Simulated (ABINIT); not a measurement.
The system is MgSe.

```
Se Mg
1.0
     0.00000    2.72550    2.72550
     2.72550    0.00000    2.72550
     2.72550    2.72550    0.00000
Se Mg
1 1
Cartesian
  2.7255 2.7255 2.7255
  0.0000 0.0000 0.0000
```

Base run:

| Property | Result |
| --- | --- |
| Program | ABINIT 10.8.3 (patched build) |
| Functional | TB-mBJ |
| Potentials or basis | JTH PAW LDA v2.0 |
| Cutoff | 626 eV |
| k mesh | 8 × 8 × 8 |
| Occupations | fermi-dirac, width 0.05 eV |
| Spin | no spin polarisation |

Its results: band gap on the k mesh 2.89 eV, indirect (least direct gap 3.89 eV).

Task: The run is repeated on the same cell with these changes: functional from TB-mBJ to r2SCAN; potentials or basis from JTH PAW LDA v2.0 to JTH PAW PBE v2.0. What comes out?

Result: Band gap on the k mesh 2.49 eV, indirect (least direct gap 3.53 eV).

Caveats: the constant c of TB-mBJ comes from the pseudo density here, which moves gaps by up to 0.3 eV between sets of potentials (some runs).

Not every run made on this cell is shown here.

Timing: of two timed runs behind this (inputs of 2 atoms), the shorter took 2.5 min of wall time and the longer 7.2 min, on one thread of Intel Xeon Platinum 8259CL (Skylake/Cascade Lake) or Intel Xeon Platinum 8488C (Sapphire Rapids). The hosts were shared, so the times are rough.
